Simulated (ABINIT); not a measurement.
YN:

```
Y N
1.0
     0.00000    2.43850    2.43850
     2.43850    0.00000    2.43850
     2.43850    2.43850    0.00000
Y N
1 1
Direct
  0.00000 0.00000 0.00000
  0.50000 0.50000 0.50000
```

Base run:

| Property | Result |
| --- | --- |
| Program | ABINIT 10.8.3 (patched build) |
| Functional | TB-mBJ |
| Potentials or basis | JTH PAW LDA v2.0 |
| Cutoff | 844 eV |
| k mesh | 9 × 9 × 9 |
| Occupations | fermi-dirac, width 0.05 eV |
| Spin | no spin polarisation |

Its results: band gap on the k mesh 1.22 eV, indirect (least direct gap 1.58 eV).

**Question.** The run is repeated on the same cell with these changes: functional from TB-mBJ to r2SCAN; potentials or basis from JTH PAW LDA v2.0 to JTH PAW PBE v2.0. What comes out?

**Answer.** Band gap on the k mesh 0.60 eV, indirect (least direct gap 1.01 eV).

Caveats: the constant c of TB-mBJ comes from the pseudo density here, which moves gaps by up to 0.3 eV between sets of potentials (some runs).

A k mesh can miss the band edges.

Not every run made on this cell is shown here.

Wall times with 2 atoms in the input: r2SCAN band structure, 4.4 min on one thread of Arm Neoverse V2; TB-mBJ band structure, 9.4 min on one thread of Intel Xeon Platinum 8259CL (Skylake/Cascade Lake). Launch command: `abinit run.abi > log 2>&1`. Each time covers all that its run computed. The hosts were shared with other jobs.
